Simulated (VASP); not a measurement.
# Hf2S (P6_3/mmc) in VASP: notebook

One crystal, Hf2S, is run at these levels: PBE; tasks: single point.

All numbers are computed with VASP 6.6.1; they aren't measurements. Logs are shortened: lines on timing, memory, paths and dates and some standing lists are left out, and cuts for length are marked.

## Step 1: The crystal as given

It takes space group P6_3/mmc (No. 194, hexagonal). Conventional cell: a = 3.374 Å, b = 3.374 Å, c = 11.717 Å, α = 90.00°, β = 90.00°, γ = 120.00°. Hf (site symmetry 3m) has 3 S at 2.62 Å as nearest neighbours. S (site symmetry -6m2) has 6 Hf at 2.62 Å as nearest neighbours.

The cell comes from a database or a generator and needn't be the stable form of this composition.

## Step 2: Single point, PBE

INCAR

```
SYSTEM = Hf2S
PREC = Accurate
ENCUT = 460
EDIFF = 1E-5
ISMEAR = 0
SIGMA = 0.05
LREAL = .FALSE.
LASPH = .TRUE.
NELM = 100
ALGO = Normal
ISIF = 2
LWAVE = .FALSE.
LCHARG = .FALSE.
GGA = PE
ADDGRID = .FALSE.
```

KPOINTS

```
Automatic mesh
0
G
  6 6 2
  0 0 0
```

POSCAR

```
Hf2S
1.0
    3.3742737662      0.0000000000      0.0000000000
   -1.6871368831      2.9222068008      0.0000000000
    0.0000000000      0.0000000000     11.7174070300
Hf S
4 2
Direct
    0.3555060000      0.6688590000      0.1034750000
    0.6573870000      0.3432080000      0.6028070000
    0.3438500000      0.6704770000      0.3966400000
    0.6662110000      0.3415440000      0.9034230000
   -0.0096370000      0.0119550000      0.2488950000
   -0.0151330000     -0.0048440000      0.7528780000
```

Potentials or basis: VASP PAW PBE potentials, release 64 (Hf_pv, S).

The run is started by

```bash
$ cat potpaw_PBE.64/Hf_pv/POTCAR potpaw_PBE.64/S/POTCAR > POTCAR
$ mpirun -np 1 vasp_std > vasp.out
```

OUTCAR:

```text
SYSTEM = Hf2S
   PREC = Accurate
   ENCUT = 460
   EDIFF = 1E-5
   ISMEAR = 0
   LREAL = .FALSE.
   LASPH = .TRUE.
   NELM = 100
   ISIF = 2
   GGA = PE

 Found     40 irreducible k-points:

 Following reciprocal coordinates:
            Coordinates               Weight
  0.000000  0.000000  0.000000      1.000000
  0.166667 -0.000000  0.000000      2.000000
  0.000000  0.166667  0.000000      2.000000
 -0.166667  0.166667  0.000000      2.000000
  0.333333 -0.000000  0.000000      2.000000
  0.000000  0.333333  0.000000      2.000000
   k-points           NKPTS =     40   k-points in BZ     NKDIM =     40   number of bands    NBANDS=     31
   number of dos      NEDOS =    301   number of ions     NIONS =      6
   total plane-waves  NPLWV =  48384
   dimension x,y,z NGX =    24 NGY =   24 NGZ =   84
   dimension x,y,z NGXF=    48 NGYF=   48 NGZF=  168
   ions per type =               4   2
   NGX,Y,Z   is equivalent  to a cutoff of  11.82, 11.82, 11.92 a.u.
   NGXF,Y,Z  is equivalent  to a cutoff of  23.65, 23.65, 23.84 a.u.
 SYSTEM =  Hf2S
   PREC   = accura    normal or accurate (medium, high low for compatibility)
   ISTART =      0    job   : 0-new  1-cont  2-samecut
   ICHARG =      2    charge: 1-file 2-atom 10-const
   ISPIN  =      1    spin polarized calculation?
   LNONCOLLINEAR =      F non collinear calculations
   LSORBIT =      F    spin-orbit coupling
   LASPH  =      T    aspherical Exc in radial PAW
   ENCUT  =  460.0 eV  33.81 Ry    5.81 a.u.   5.90  5.90 20.49*2*pi/ulx,y,z
   NELM   =    100;   NELMIN=  2; NELMDL= -5     # of ELM steps
   EDIFF  = 0.1E-04   stopping-criterion for ELM
   LREAL  =      F    real-space projection
   EDIFFG = 0.1E-03   stopping-criterion for IOM
   NSW    =      0    number of steps for IOM
   IBRION =     -1    ionic relax: 0-MD 1-quasi-New 2-CG
   NFREE  =      0    steps in history (QN), initial steepest desc. (CG)
   ISIF   =      2    stress and relaxation
   ISYM   =      2    0-nonsym 1-usesym 2-fastsym
   POTIM  = 0.5000    time-step for ionic-motion
   TEBEG  =    0.0;   TEEND  =   0.0 temperature during run
   PSTRESS=    0.0 pullay stress
   NELECT =      52.0000    total number of electrons
   NUPDOWN=      -1.0000    fix difference up-down
   EMIN   =  10.00;   EMAX   =-10.00  energy-range for DOS
   EFERMI =   0.00;   METHOD = LEGACY
   ISMEAR =     0;   SIGMA  =   0.05  broadening in eV -4-tet -1-fermi 0-gaus
   EFERMI_NEDOS =   21; number of points for ismear=-14 and -15
   IALGO  =     38    algorithm
   IMIX   =      4    mixing-type and parameters
     AMIX     =   0.40;   BMIX     =  1.00
     AMIX_MAG =   1.60;   BMIX_MAG =  1.00
  volume/ion in A,a.u.               =      19.26       129.95
  Fermi-wavevector in a.u.,A,eV,Ry     =   1.254590  2.370831 21.415503  1.573995
  Thomas-Fermi vector in A             =   2.388387
   LORBIT       =      0    0 simple, 1 ext, 2 COOP (PROOUT), +10 PAW based schemes
   GGA     = PE    functional components
   LHFCALC =     F    Hartree Fock is set to
   AEXX    =    0.0000 exact exchange contribution
   IVDW    =     0    specifies the selected vdW correction
   LEPSILON=     F    determine dielectric tensor
   LRPA    =     F    only Hartree local field effects (RPA)
 non-spin polarized calculation
 Gauss-broadening in eV      SIGMA  =   0.05
  energy-cutoff  :      460.00
  volume of cell :      115.54
 maximum number of plane-waves:      2622
   NGX = 11   NGY = 11   NGZ = 41

 number of electron      52.0000002 magnetization

 Free energy of the ion-electron system (eV)
  ---------------------------------------------------
  ext. energy  EPLUGINS =         0.00000000
  ---------------------------------------------------
  free energy    TOTEN  =       -54.05722825 eV

  energy without entropy =      -54.05358647  energy(sigma->0) =      -54.05540736

 E-fermi :   6.3855     XC(G=0): -11.3845

 val. band max:        6.3667229054   @ k =   0.1667  -0.0000   0.5000
 cond. band min:       6.4005176752   @ k =  -0.1667   0.1667   0.0000
 fundamental gap:      0.0337947697
 Fermi energy:         6.3854770883

 k-point     1 :       0.0000    0.0000    0.0000
  band No.  band energies     occupation
      1     -24.8637      2.00000
      2     -24.7311      2.00000
      3     -24.4485      2.00000
      4     -24.3790      2.00000
      5     -24.3704      2.00000
      6     -24.3120      2.00000
[... 23 lines left out ...]
     30       7.1555      0.00000
     31       7.3915      0.00000

 k-point     2 :       0.1667   -0.0000    0.0000
  band No.  band energies     occupation
      1     -24.8292      2.00000
      2     -24.7057      2.00000
      3     -24.5308      2.00000
      4     -24.4417      2.00000
      5     -24.4039      2.00000
      6     -24.3866      2.00000
[... 23 lines left out ...]
     30       7.5971      0.00000
     31       8.0691      0.00000

 k-point     3 :       0.0000    0.1667    0.0000
  band No.  band energies     occupation
      1     -24.8281      2.00000
      2     -24.7049      2.00000
      3     -24.5352      2.00000
      4     -24.4457      2.00000
      5     -24.4025      2.00000
      6     -24.3846      2.00000
[... 23 lines left out ...]
     30       7.5988      0.00000
     31       8.1065      0.00000

 k-point     4 :      -0.1667    0.1667    0.0000
  band No.  band energies     occupation
      1     -24.8272      2.00000
      2     -24.7043      2.00000
      3     -24.5414      2.00000
      4     -24.4527      2.00000
      5     -24.3988      2.00000
      6     -24.3859      2.00000
[... 23 lines left out ...]
     30       7.6783      0.00000
     31       8.1135      0.00000

 k-point     5 :       0.3333   -0.0000    0.0000
  band No.  band energies     occupation
      1     -24.7766      2.00000
      2     -24.6927      2.00000
      3     -24.6810      2.00000
      4     -24.6198      2.00000
      5     -24.5118      2.00000
      6     -24.4541      2.00000
[... 23 lines left out ...]
     30       8.2564      0.00000
     31       8.6180      0.00000

 k-point     6 :       0.0000    0.3333    0.0000
  band No.  band energies     occupation
      1     -24.7733      2.00000
      2     -24.6983      2.00000
      3     -24.6804      2.00000
      4     -24.6247      2.00000
      5     -24.5091      2.00000
      6     -24.4529      2.00000
[... 23 lines left out ...]
     30       8.2639      0.00000
     31       8.6333      0.00000

 [... further k-points ...]

------------------------ aborting loop because EDIFF is reached ----------------------------------------

  FORCE on cell =-STRESS in cart. coord.  units (eV):
  Direction    XX          YY          ZZ          XY          YZ          ZX
  --------------------------------------------------------------------------------------
  -------------------------------------------------------------------------------------
  Total        0.8601574      1.3901377      1.5084451      0.0944165      0.0659394      0.0595576
  in kB       11.9279474     19.2772736     20.9178626      1.3092896      0.9143924      0.8258951
  external PRESSURE =      17.3743612 kB  Pullay stress =       0.0000000 kB

 VOLUME and BASIS-vectors are now :
 -----------------------------------------------------------------------------
  energy-cutoff  :      460.00
  volume of cell :      115.54
      direct lattice vectors                 reciprocal lattice vectors
     3.374273766  0.000000000  0.000000000     0.296360067  0.171103565  0.000000000
    -1.687136883  2.922206801  0.000000000     0.000000000  0.342207129  0.000000000
     0.000000000  0.000000000 11.717407030     0.000000000  0.000000000  0.085343114

 POSITION                                       TOTAL-FORCE (eV/Angst)
 -----------------------------------------------------------------------------------
      0.07112      1.95454      1.21246        -0.682749      0.089209     -0.215233
      1.63916      1.00292      7.06333         0.155011     -0.188397     -0.120624
      0.02906      1.95927      4.64759        -0.420068      0.089580      0.415401
      1.67175      0.99806     10.58578         0.076540     -0.170593     -0.328705
      3.32159      0.03493      2.91640         0.753632     -0.107214      0.263840
      1.64425      2.90805      8.82178         0.117633      0.287416     -0.014678
 -----------------------------------------------------------------------------------
    total drift:                                0.000053     -0.000121      0.000061

  FREE ENERGIE OF THE ION-ELECTRON SYSTEM (eV)
  ---------------------------------------------------
  free  energy   TOTEN  =       -54.0572282460 eV

  energy  without entropy=      -54.0535864658  energy(sigma->0) =      -54.05540736
```

stdout:

```text
POSCAR found type information on POSCAR HfS
 POSCAR found :  2 types and       6 ions
 scaLAPACK will be used
 LDA part: xc-table for (Slater+PW92), standard interpolation
 POSCAR, INCAR and KPOINTS ok, starting setup
 FFT: planning ... GRIDC
 FFT: planning ... GRID_SOFT
 FFT: planning ... GRID
 WAVECAR not read
 entering main loop
```

Wall time 48 s (1 thread of Intel Xeon 6975P-C (Granite Rapids), shared host); peak memory 0.25 GiB.

The run converged, but some of its settings lie outside the range that counts as converged, so its numbers aren't taken as properties of the crystal.

What came out:

* Free energy: -54.0572 eV
* Pressure: 1.7 GPa
* Largest force: 0.806 eV/Å
* Band gap on the k mesh: none (metal or under the smearing width)

## Step 3: Single point, PBE

INCAR, as its differences from that of step 2:

```diff
@@ -3,3 +3,3 @@
 ENCUT = 460
-EDIFF = 1E-5
+EDIFF = 1E-6
 ISMEAR = 0
@@ -14,2 +14,2 @@
 GGA = PE
-ADDGRID = .FALSE.
+ADDGRID = .TRUE.
```

KPOINTS is that of step 2.

POSCAR

```
Hf2S
1.0
    3.3742737662      0.0000000000      0.0000000000
   -1.6871368831      2.9222068008      0.0000000000
    0.0000000000      0.0000000000     11.7174070300
Hf S
4 2
Direct
    0.3333333333      0.6666666667      0.1001883600
    0.6666666667      0.3333333333      0.6001883600
    0.3333333333      0.6666666667      0.3998116400
    0.6666666667      0.3333333333      0.8998116400
    0.0000000000      0.0000000000      0.2500000000
    0.0000000000      0.0000000000      0.7500000000
```

Potentials or basis: VASP PAW PBE potentials, release 64 (Hf_pv, S).

The run is started by

```bash
$ cat potpaw_PBE.64/Hf_pv/POTCAR potpaw_PBE.64/S/POTCAR > POTCAR
$ mpirun -np 1 vasp_std > vasp.out
```

OUTCAR:

```text
SYSTEM = Hf2S
   PREC = Accurate
   ENCUT = 460
   EDIFF = 1E-6
   ISMEAR = 0
   LREAL = .FALSE.
   LASPH = .TRUE.
   NELM = 100
   ISIF = 2
   GGA = PE

 Found     14 irreducible k-points:

 Following reciprocal coordinates:
            Coordinates               Weight
  0.000000  0.000000  0.000000      1.000000
  0.166667 -0.000000  0.000000      6.000000
  0.333333 -0.000000  0.000000      6.000000
  0.500000 -0.000000  0.000000      3.000000
  0.166667  0.166667  0.000000      6.000000
[... 287 lines left out ...]
  -------------------------------------------------------------------------------------
  Total        0.9683501      0.9683501      1.2914932     -0.0000000      0.0000000      0.0000000
  in kB       13.4282743     13.4282743     17.9093546     -0.0000000      0.0000000      0.0000000
  external PRESSURE =      14.9219677 kB  Pullay stress =       0.0000000 kB

 VOLUME and BASIS-vectors are now :
 -----------------------------------------------------------------------------
  energy-cutoff  :      460.00
  volume of cell :      115.54
      direct lattice vectors                 reciprocal lattice vectors
     3.374273766  0.000000000  0.000000000     0.296360067  0.171103565  0.000000000
    -1.687136883  2.922206801  0.000000000     0.000000000  0.342207129  0.000000000
     0.000000000  0.000000000 11.717407030     0.000000000  0.000000000  0.085343114

 POSITION                                       TOTAL-FORCE (eV/Angst)
 -----------------------------------------------------------------------------------
     -0.00000      1.94814      1.17395        -0.000000      0.000000      0.135616
      1.68714      0.97407      7.03265        -0.000000     -0.000000      0.135616
     -0.00000      1.94814      4.68476         0.000000      0.000000     -0.135616
      1.68714      0.97407     10.54346        -0.000000     -0.000000     -0.135616
      0.00000      0.00000      2.92935         0.000000     -0.000000      0.000000
      0.00000      0.00000      8.78806         0.000000      0.000000     -0.000000
 -----------------------------------------------------------------------------------
    total drift:                                0.000000     -0.000000      0.000000

  FREE ENERGIE OF THE ION-ELECTRON SYSTEM (eV)
  ---------------------------------------------------
  free  energy   TOTEN  =       -54.1397514412 eV

  energy  without entropy=      -54.1350825125  energy(sigma->0) =      -54.13741698
```

OSZICAR:

```text
N       E                     dE             d eps       ncg     rms          rms(c)
DAV:   1     0.240635589260E+03    0.24064E+03   -0.26765E+04   876   0.146E+03
DAV:   2    -0.369584992660E+02   -0.27759E+03   -0.27108E+03  1022   0.354E+02
DAV:   3    -0.559726215868E+02   -0.19014E+02   -0.18742E+02  1128   0.606E+01
DAV:   4    -0.563577568429E+02   -0.38514E+00   -0.38186E+00  1072   0.975E+00
DAV:   5    -0.563669156583E+02   -0.91588E-02   -0.91509E-02  1107   0.129E+00    0.982E+01
DAV:   6    -0.545685659676E+02    0.17983E+01   -0.31717E+00   997   0.842E+00    0.589E+01
DAV:   7    -0.542022390305E+02    0.36633E+00   -0.31892E+00   938   0.859E+00    0.530E+00
DAV:   8    -0.541405592472E+02    0.61680E-01   -0.47403E-01  1008   0.319E+00    0.155E+00
DAV:   9    -0.541401810048E+02    0.37824E-03   -0.18965E-02  1084   0.710E-01    0.762E-01
DAV:  10    -0.541397506017E+02    0.43040E-03   -0.28437E-03  1036   0.262E-01    0.283E-01
DAV:  11    -0.541397575745E+02   -0.69728E-05   -0.23643E-04  1107   0.730E-02    0.105E-01
DAV:  12    -0.541397513277E+02    0.62468E-05   -0.11620E-05  1051   0.185E-02    0.185E-02
DAV:  13    -0.541397514412E+02   -0.11350E-06   -0.29534E-06   801   0.903E-03
   1 F= -.54139751E+02 E0= -.54137417E+02  d E =-.466893E-02
```

stdout:

```text
POSCAR found type information on POSCAR HfS
 POSCAR found :  2 types and       6 ions
 scaLAPACK will be used
 LDA part: xc-table for (Slater+PW92), standard interpolation
 POSCAR, INCAR and KPOINTS ok, starting setup
 FFT: planning ... GRIDC
 FFT: planning ... GRID_SOFT
 FFT: planning ... GRID
 WAVECAR not read
 entering main loop
```

It took 24 s on 1 thread of Intel Xeon 6975P-C (Granite Rapids), shared host; peak memory 0.31 GiB.

The run converged, but some of its settings lie outside the range that counts as converged, so its numbers aren't taken as properties of the crystal.

What came out:

| Quantity | Value |
| --- | --- |
| Free energy | -54.1398 eV |
| Pressure | 1.5 GPa |
| Largest force | 0.136 eV/Å |
| Band gap on the k mesh | none (metal or under the smearing width) |

## Step 4: Single point, PBE

INCAR is that of step 3.

KPOINTS is that of step 3.

POSCAR

```
Hf2S
1.0
    3.3742737662      0.0000000000      0.0000000000
   -1.6871368831      2.9222068008      0.0000000000
    0.0000000000      0.0000000000     11.7174070300
Hf S
4 2
Direct
    0.3555060000      0.6688590000      0.1034750000
    0.6573870000      0.3432080000      0.6028070000
    0.3438500000      0.6704770000      0.3966400000
    0.6662110000      0.3415440000      0.9034230000
   -0.0096370000      0.0119550000      0.2488950000
   -0.0151330000     -0.0048440000      0.7528780000
```

The run is started by

```bash
$ cat potpaw_PBE.64/Hf_pv/POTCAR potpaw_PBE.64/S/POTCAR > POTCAR
$ mpirun -np 1 vasp_std > vasp.out
```

It took 63 s on 1 thread of Intel Xeon 6975P-C (Granite Rapids), shared host; peak memory 0.35 GiB.

The run converged, but some of its settings lie outside the range that counts as converged, so its numbers aren't taken as properties of the crystal.

Results:

| Item | Value |
| --- | --- |
| Free energy | -54.0572 eV |
| Pressure | 1.7 GPa |
| Largest force | 0.806 eV/Å |
| Band gap on the k mesh | none (metal or under the smearing width) |

## Step 5: Single point, PBE

INCAR, as its differences from that of step 4:

```diff
@@ -7,3 +7,3 @@
 LREAL = .FALSE.
-LASPH = .TRUE.
+LASPH = .FALSE.
 NELM = 100
@@ -14,2 +14,2 @@
 GGA = PE
-ADDGRID = .TRUE.
+ADDGRID = .FALSE.
```

KPOINTS is that of step 4.

POSCAR

```
Hf2S
1.0
    3.3742737662      0.0000000000      0.0000000000
   -1.6871368831      2.9222068008      0.0000000000
    0.0000000000      0.0000000000     11.7174070300
Hf S
4 2
Direct
    0.3333333333      0.6666666667      0.1001883600
    0.6666666667      0.3333333333      0.6001883600
    0.3333333333      0.6666666667      0.3998116400
    0.6666666667      0.3333333333      0.8998116400
    0.0000000000      0.0000000000      0.2500000000
    0.0000000000      0.0000000000      0.7500000000
```

The run is started by

```bash
$ cat potpaw_PBE.64/Hf_pv/POTCAR potpaw_PBE.64/S/POTCAR > POTCAR
$ mpirun -np 1 vasp_std > vasp.out
```

It took 14 s on 1 thread of Intel Xeon 6975P-C (Granite Rapids), shared host; peak memory 0.21 GiB.

These settings aren't checked as converged: the numbers below hold their error.

Results:

| Item | Value |
| --- | --- |
| Free energy | -54.1393 eV |
| Pressure | 1.5 GPa |
| Largest force | 0.136 eV/Å |
| Band gap on the k mesh | none (metal or under the smearing width) |

## Step 6: For comparison

An earlier run on the cell as given: functional PBEsol; potentials or basis VASP PAW PBE potentials, release 64 (Hf_pv, S); cutoff 520 eV; k mesh 9 × 9 × 3; occupations fermi-dirac, width 0.05 eV; no spin polarisation.

- Pressure: -3.3 GPa
- Largest force: 0.158 eV/Å
- Band gap on the k mesh: none (metal or under the smearing width)
